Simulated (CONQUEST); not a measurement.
# NbB2 (P6/mmm) in CONQUEST: reference runs

Aim: a first look at NbB2 with PBEsol, on the cell as given and on a disturbed one.

Everything below comes from runs of CONQUEST 1.3. Logs are shortened: lines on timing, memory, paths and dates and some standing lists are left out, and cuts for length are marked.

## 1. Starting point

The structure is hexagonal, space group P6/mmm (No. 191). The conventional cell has a = 3.086 Å, b = 3.086 Å, c = 3.306 Å, α = 90.00°, β = 90.00°, γ = 120.00°. Around Nb (site symmetry 6/mmm) lie 12 B at 2.43 Å. B (site symmetry -6m2) is surrounded by 3 B at 1.78 Å.

## 2. Single point, PBEsol

Conquest_input

```
IO.Title NbB2
IO.Coordinates coords.dat
IO.FractionalAtomicCoords T
IO.Iprint 2
IO.Iprint_init 1
General.NumberOfSpecies 2
General.PseudopotentialType hamann
AtomMove.TypeOfRun static
AtomMove.FullStress T
Grid.GridCutoff 120
DM.SolutionMethod diagon
Diag.MPMesh T
Diag.GammaCentred T
Diag.MPMeshX 9
Diag.MPMeshY 8
Diag.MPMeshZ 5
Diag.kT 0.00183747
minE.SCTolerance 1e-6
SC.MaxIters 100
IO.AtomChargeOutput T
IO.DumpChargeDensity T
IO.DumpESPot T
%block ChemicalSpeciesLabel
1 92.910 Nb
2 10.810 B
%endblock
```

coords.dat

```
    5.8316948206     0.0000000000     0.0000000000
    0.0000000000     6.2474345680     0.0000000000
    0.0000000000     0.0000000000    10.1007917232
6
  0.0000000000   0.0000000000   0.0000000000 1 T T T
  0.5000000000   0.0000000000   0.5000000000 1 T T T
  0.0000000000   0.5000000000   0.3333333330 2 T T T
  0.5000000000   0.5000000000   0.8333333330 2 T T T
  0.0000000000   0.5000000000   0.6666666670 2 T T T
  0.5000000000   0.5000000000   0.1666666670 2 T T T
```

Potentials or basis: PseudoDojo NC PBEsol, DZP, grid cutoff 120 Ha.

Command:

```console
$ OMP_NUM_THREADS=1 Conquest
```

Standard output:

```text
Simulation cell dimensions:     5.8317 a0 x     6.2474 a0 x    10.1008 a0

      Atomic coordinates (a0)
         Atom         X         Y         Z  Species
            1    0.0000    0.0000    0.0000        1
            2    2.9158    0.0000    5.0504        1
            3    0.0000    3.1237    3.3669        2
            4    2.9158    3.1237    8.4173        2
            5    0.0000    3.1237    6.7339        2
            6    2.9158    3.1237    1.6835        2

         Monkhorst-Pack mesh:   9 x   8 x   5 gamma-centred
        This calculation includes non-local pseudopotentials,
         with a maximum core radius of      8.30698119

    Job title: NbB2
    Job to be run: static calculation

[... 5 lines left out ...]
      Using Fermi-Dirac smearing

    Integration grid size:     32 x   32 x   60

    Integration grid spacing:  0.182 a0 x 0.195 a0 x 0.168 a0

    Number of species:  2
    --------------------------------------------------------
    |   #  mass (au)  Charge (e)  SF Rad (a0)  NSF  Label  |
    --------------------------------------------------------
    |   1     92.910      13.000        8.590   19  Nb     |
    |   2     10.810       3.000        7.028   13  B      |
    --------------------------------------------------------
          SCF tolerance:                 0.00000100
          SCF iterations:               100

    LibXC version:  6. 2. 2
    Using the GGA functional Perdew, Burke & Ernzerhof SOL
    Using the GGA functional Perdew, Burke & Ernzerhof SOL

           radial cut-off to be used is taken to be max PAO cut-off radius for this species:    8.306981

           greatest ang. mom. for making density from PAOs:  2

           radial cut-off to be used is taken to be max PAO cut-off radius for this species:    6.814252

           greatest ang. mom. for making density from PAOs:  2
    Minimum blocs/proc is      960. Maximum blocs/proc is      960
    set_atom_dens: In set_atomic_density, electrons :      38.000000000000
 matrix_size & matrix_size_padH =           90          90

    Screened ion int: energy:     -96.667748532080 Ha

    new_SC_potl: Starting.  Tolerance:  0.10000E-05

    PulayMixSC: Starting Pulay mixing, A_up =  0.500 A_dn =  0.500
    PulayMixSC: Spin non-polarised calculation.
          Harris-Foulkes Energy            :      -136.620744607677040 Ha
          GroundState Energy (E-(1/2)TS)   :      -136.621074892130878 Ha
          Free Energy (E-TS)               :      -136.621405176584716 Ha
          DFT Total Energy                 :      -135.888879379252614 Ha
          Total number of electrons        :        38.000000000001506
    PulayMixSC: Pulay iteration     1 residual:              0.78095E-02
          Harris-Foulkes Energy            :      -136.458039454520303 Ha
          GroundState Energy (E-(1/2)TS)   :      -136.458311267069575 Ha
          Free Energy (E-TS)               :      -136.458583079618847 Ha
          DFT Total Energy                 :      -136.170929887249599 Ha
          Total number of electrons        :        37.999998689511472
    PulayMixSC: Pulay iteration     2 residual:              0.48865E-02
          Harris-Foulkes Energy            :      -136.377701073659750 Ha
          GroundState Energy (E-(1/2)TS)   :      -136.377972691355524 Ha
          Free Energy (E-TS)               :      -136.378244309051269 Ha
          DFT Total Energy                 :      -136.374790420601641 Ha
          Total number of electrons        :        37.999999774570426
    PulayMixSC: Pulay iteration     3 residual:              0.83286E-03
          Harris-Foulkes Energy            :      -136.376670812449504 Ha
          GroundState Energy (E-(1/2)TS)   :      -136.376979947461081 Ha
          Free Energy (E-TS)               :      -136.377289082472657 Ha
          DFT Total Energy                 :      -136.375746580268100 Ha
          Total number of electrons        :        37.999998578659685
    PulayMixSC: Pulay iteration     4 residual:              0.30989E-03
          Harris-Foulkes Energy            :      -136.376405899384395 Ha
          GroundState Energy (E-(1/2)TS)   :      -136.376700923377854 Ha
          Free Energy (E-TS)               :      -136.376995947371313 Ha
          DFT Total Energy                 :      -136.376402671049618 Ha
          Total number of electrons        :        37.999998232446089
    PulayMixSC: Pulay iteration     5 residual:              0.37257E-04
          Harris-Foulkes Energy            :      -136.376404334542656 Ha
          GroundState Energy (E-(1/2)TS)   :      -136.376699244689235 Ha
          Free Energy (E-TS)               :      -136.376994154835842 Ha
          DFT Total Energy                 :      -136.376404298954583 Ha
          Total number of electrons        :        37.999998589358491
    PulayMixSC: Pulay iteration     6 residual:              0.29437E-05
          Harris-Foulkes Energy            :      -136.376404268847551 Ha
          GroundState Energy (E-(1/2)TS)   :      -136.376699320822553 Ha
          Free Energy (E-TS)               :      -136.376994372797554 Ha
          DFT Total Energy                 :      -136.376404252375949 Ha
          Total number of electrons        :        37.999998056640571
    PulayMixSC: Pulay iteration     7 residual:              0.14520E-05
          Harris-Foulkes Energy            :      -136.376404203581728 Ha
          GroundState Energy (E-(1/2)TS)   :      -136.376699195206953 Ha
          Free Energy (E-TS)               :      -136.376994186832178 Ha
          DFT Total Energy                 :      -136.376404203553307 Ha
          Total number of electrons        :        37.999998470190768
    PulayMixSC: Pulay iteration     8 residual:              0.12518E-06
    PulayMixSC: Reached SCF tolerance of  0.12518E-06 after      8 iterations
      | Number of electrons      =        37.999998
      |* band energy as 2Tr[K.H] =       -36.368480832815870 Ha
      |  screened ion-ion energy =       -96.667748532080239 Ha
      |  Ha correction           =         1.910870941547510 Ha
      |  XC correction           =        -5.251044606295985 Ha
      | GS Energy as E-(1/2)TS   =      -136.376699195206953 Ha
      | Free Energy as E-TS      =      -136.376994186832178 Ha
      |* Harris-Foulkes energy   =      -136.376404203581728 Ha
      |* DFT total energy        =      -136.376404203553307 Ha
      |  estimated accuracy      =        -0.000000000028422 Ha

    force: Forces on atoms (Ha/a0)
    force:  Atom   X              Y              Z
    force:     1  -0.0000000000   0.0000000000  -0.0000000000
    force:     2   0.0000000000   0.0000000000   0.0000000000
    force:     3  -0.0000000000   0.0000000000   0.0013660683
    force:     4   0.0000000000   0.0000000000   0.0013660683
    force:     5  -0.0000000000  -0.0000000000  -0.0013660683
    force:     6   0.0000000000   0.0000000000  -0.0013660683

    force: Maximum force :        0.00136607(Ha/a0) on atom         6 in z direction
    force: Force Residual:        0.00111539 Ha/a0
    force: Total stress:         -4.76291955     0.00000000     0.00000000 GPa
                             0.00000000    -0.58313273     0.00000000
                             0.00000000     0.00000000    -5.49092315
    force: Average pressure:      3.61232514 GPa

    force: Finished force
    get_E_and_F: Change in energy during last step of electronic optimisation:  0.65266E-07

    BIBLIOGRAPHY: Please consider citing the following references in the conquest.bib file

    CONQUEST:         Bowler2002pt, Miyazaki2004, Nakata2020
    Basis:            Bowler2019
    DM:               Bowler:2006xr
    Pseudopotentials: Hamann2013, Bowler2019
    XC references from LibXC:
```

Wall time 7.3 min (1 thread of Intel Xeon Platinum 8259CL at 2.50GHz (Skylake/Cascade Lake), shared host); peak memory 1.2 GiB.

What came out:

```
Free energy            : -3711.0071 eV
Pressure               : 3.6 GPa
Largest force          : 0.070 eV/Å
Band gap on the k mesh : none (metal or under the smearing width)
Mulliken charges       : Nb +0.87; B -0.43 e
```

Forces on the atoms (eV/Å):
```
Nb   0.000  0.000  0.000
Nb   0.000  0.000  0.000
B    0.000  0.000  0.070
B    0.000  0.000  0.070
B    0.000  0.000 -0.070
B    0.000  0.000 -0.070
```

Stress tensor (GPa, compression positive):
```
4.76 0.00 0.00
0.00 0.58 0.00
0.00 0.00 5.49
```

Caveat: Mulliken charges move with the basis; the box holds several primitive cells, so bands are folded and the points are those of the box's own zone; the basis of atomic orbitals isn't converged, which shifts pressures, moduli and gaps.

## 3. Single point, PBEsol (atoms moved at random, drawn with an rms of 0.05 Å)

Changes to Conquest_input since step 2:

```diff
@@ -20,4 +20,2 @@
 IO.AtomChargeOutput T
-IO.DumpChargeDensity T
-IO.DumpESPot T
 %block ChemicalSpeciesLabel
```

coords.dat

```
    5.8316948206     0.0000000000     0.0000000000
    0.0000000000     6.2474345680     0.0000000000
    0.0000000000     0.0000000000    10.1007917232
6
  0.4951155000   0.0104350000   0.4990535000 1 T T T
  0.9951155000   0.0104350000   0.9990535000 1 T T T
  0.4999130000   0.4948110000   0.8301790000 2 T T T
  0.9999130000   0.4948110000   0.3301790000 2 T T T
  0.4853280000   0.5180550000   0.1701980000 2 T T T
  0.9853280000   0.5180550000   0.6701980000 2 T T T
```

Potentials or basis: PseudoDojo NC PBEsol, DZP, grid cutoff 120 Ha.

Command:

```console
$ OMP_NUM_THREADS=1 Conquest
```

Standard output:

```text
Simulation cell dimensions:     5.8317 a0 x     6.2474 a0 x    10.1008 a0

      Atomic coordinates (a0)
         Atom         X         Y         Z  Species
            1    2.8874    0.0652    5.0408        1
            2    5.8032    0.0652   10.0912        1
            3    2.9153    3.0913    8.3855        2
            4    5.8312    3.0913    3.3351        2
            5    2.8303    3.2365    1.7191        2
            6    5.7461    3.2365    6.7695        2

         Monkhorst-Pack mesh:   9 x   8 x   5 gamma-centred
        This calculation includes non-local pseudopotentials,
         with a maximum core radius of      8.30698119

    Job title: NbB2
    Job to be run: static calculation

[... 5 lines left out ...]
      Using Fermi-Dirac smearing

    Integration grid size:     32 x   32 x   60

    Integration grid spacing:  0.182 a0 x 0.195 a0 x 0.168 a0

    Number of species:  2
    --------------------------------------------------------
    |   #  mass (au)  Charge (e)  SF Rad (a0)  NSF  Label  |
    --------------------------------------------------------
    |   1     92.910      13.000        8.590   19  Nb     |
    |   2     10.810       3.000        7.028   13  B      |
    --------------------------------------------------------
          SCF tolerance:                 0.00000100
          SCF iterations:               100

    LibXC version:  6. 2. 2
    Using the GGA functional Perdew, Burke & Ernzerhof SOL
    Using the GGA functional Perdew, Burke & Ernzerhof SOL

           radial cut-off to be used is taken to be max PAO cut-off radius for this species:    8.306981

           greatest ang. mom. for making density from PAOs:  2

           radial cut-off to be used is taken to be max PAO cut-off radius for this species:    6.814252

           greatest ang. mom. for making density from PAOs:  2
    Minimum blocs/proc is      960. Maximum blocs/proc is      960
    set_atom_dens: In set_atomic_density, electrons :      38.000000000000
 matrix_size & matrix_size_padH =           90          90

    Screened ion int: energy:     -96.659831641950 Ha

    new_SC_potl: Starting.  Tolerance:  0.10000E-05

    PulayMixSC: Starting Pulay mixing, A_up =  0.500 A_dn =  0.500
    PulayMixSC: Spin non-polarised calculation.
          Harris-Foulkes Energy            :      -136.618402418828111 Ha
          GroundState Energy (E-(1/2)TS)   :      -136.618729180464612 Ha
          Free Energy (E-TS)               :      -136.619055942101113 Ha
          DFT Total Energy                 :      -135.881596568607222 Ha
          Total number of electrons        :        37.999999999999616
    PulayMixSC: Pulay iteration     1 residual:              0.78499E-02
          Harris-Foulkes Energy            :      -136.456123588504568 Ha
          GroundState Energy (E-(1/2)TS)   :      -136.456408349634700 Ha
          Free Energy (E-TS)               :      -136.456693110764803 Ha
          DFT Total Energy                 :      -136.162200825944439 Ha
          Total number of electrons        :        37.999999054181806
    PulayMixSC: Pulay iteration     2 residual:              0.49437E-02
          Harris-Foulkes Energy            :      -136.374122346007368 Ha
          GroundState Energy (E-(1/2)TS)   :      -136.374455903121287 Ha
          Free Energy (E-TS)               :      -136.374789460235235 Ha
          DFT Total Energy                 :      -136.371231463545683 Ha
          Total number of electrons        :        37.999998853466842
    PulayMixSC: Pulay iteration     3 residual:              0.83362E-03
          Harris-Foulkes Energy            :      -136.373155700397803 Ha
          GroundState Energy (E-(1/2)TS)   :      -136.373494322502239 Ha
          Free Energy (E-TS)               :      -136.373832944606647 Ha
          DFT Total Energy                 :      -136.372285013880827 Ha
          Total number of electrons        :        37.999996719428928
    PulayMixSC: Pulay iteration     4 residual:              0.30496E-03
          Harris-Foulkes Energy            :      -136.372875211437815 Ha
          GroundState Energy (E-(1/2)TS)   :      -136.373217880758062 Ha
          Free Energy (E-TS)               :      -136.373560550078309 Ha
          DFT Total Energy                 :      -136.372870934043050 Ha
          Total number of electrons        :        37.999996049315662
    PulayMixSC: Pulay iteration     5 residual:              0.38015E-04
          Harris-Foulkes Energy            :      -136.372875315682961 Ha
          GroundState Energy (E-(1/2)TS)   :      -136.373217012486663 Ha
          Free Energy (E-TS)               :      -136.373558709290393 Ha
          DFT Total Energy                 :      -136.372875301463097 Ha
          Total number of electrons        :        37.999995209524755
    PulayMixSC: Pulay iteration     6 residual:              0.27397E-05
          Harris-Foulkes Energy            :      -136.372875719911008 Ha
          GroundState Energy (E-(1/2)TS)   :      -136.373217484594676 Ha
          Free Energy (E-TS)               :      -136.373559249278316 Ha
          DFT Total Energy                 :      -136.372875716233153 Ha
          Total number of electrons        :        37.999995145899113
    PulayMixSC: Pulay iteration     7 residual:              0.11257E-05
          Harris-Foulkes Energy            :      -136.372874947277097 Ha
          GroundState Energy (E-(1/2)TS)   :      -136.373216707062312 Ha
          Free Energy (E-TS)               :      -136.373558466847527 Ha
          DFT Total Energy                 :      -136.372874947248761 Ha
          Total number of electrons        :        37.999996828091575
    PulayMixSC: Pulay iteration     8 residual:              0.13386E-06
    PulayMixSC: Reached SCF tolerance of  0.13386E-06 after      8 iterations
      | Number of electrons      =        37.999997
      |* band energy as 2Tr[K.H] =       -36.366345057710490 Ha
      |  screened ion-ion energy =       -96.659831641950404 Ha
      |  Ha correction           =         1.903854178375228 Ha
      |  XC correction           =        -5.250551438964040 Ha
      | GS Energy as E-(1/2)TS   =      -136.373216707062312 Ha
      | Free Energy as E-TS      =      -136.373558466847527 Ha
      |* Harris-Foulkes energy   =      -136.372874947277097 Ha
      |* DFT total energy        =      -136.372874947248761 Ha
      |  estimated accuracy      =        -0.000000000028336 Ha

    force: Forces on atoms (Ha/a0)
    force:  Atom   X              Y              Z
    force:     1  -0.0015988662  -0.0036384185   0.0014108481
    force:     2  -0.0015988662  -0.0036384185   0.0014108481
    force:     3  -0.0126717821   0.0109457386   0.0102698341
    force:     4  -0.0126717821   0.0109457386   0.0102698341
    force:     5   0.0144040283  -0.0070282889  -0.0116281548
    force:     6   0.0144040283  -0.0070282889  -0.0116281548

    force: Maximum force :        0.01440403(Ha/a0) on atom         5 in x direction
    force: Force Residual:        0.01628624 Ha/a0
    force: Total stress:         -6.03282077     0.08077497     0.25690160 GPa
                             0.08077497    -0.99939694    -0.12752937
                             0.25690160    -0.12752937    -6.39010814
    force: Average pressure:      4.47410862 GPa

    force: Finished force
    get_E_and_F: Change in energy during last step of electronic optimisation:  0.77263E-06

    BIBLIOGRAPHY: Please consider citing the following references in the conquest.bib file

    CONQUEST:         Bowler2002pt, Miyazaki2004, Nakata2020
    Basis:            Bowler2019
    DM:               Bowler:2006xr
    Pseudopotentials: Hamann2013, Bowler2019
    XC references from LibXC:
```

Run time: 7.2 min. Hardware: 1 thread of Intel Xeon Platinum 8259CL at 2.50GHz (Skylake/Cascade Lake), shared host; peak memory 1.2 GiB.

What came out:

* Free energy: -3710.9136 eV
* Pressure: 4.5 GPa
* Largest force: 1.018 eV/Å
* Band gap on the k mesh: none (metal or under the smearing width)
* Mulliken charges: Nb +0.88; B -0.44 e

Forces in eV/Å, atoms in the order of the input:
```
Nb  -0.082 -0.187  0.073
Nb  -0.082 -0.187  0.073
B   -0.652  0.563  0.528
B   -0.652  0.563  0.528
B    0.741 -0.361 -0.598
B    0.741 -0.361 -0.598
```

Stress tensor (GPa, compression positive):
```
 6.03 -0.08 -0.26
-0.08  1.00  0.13
-0.26  0.13  6.39
```

Caveat: Mulliken charges move with the basis; the box holds several primitive cells, so bands are folded and the points are those of the box's own zone; the basis of atomic orbitals isn't converged, which shifts pressures, moduli and gaps.
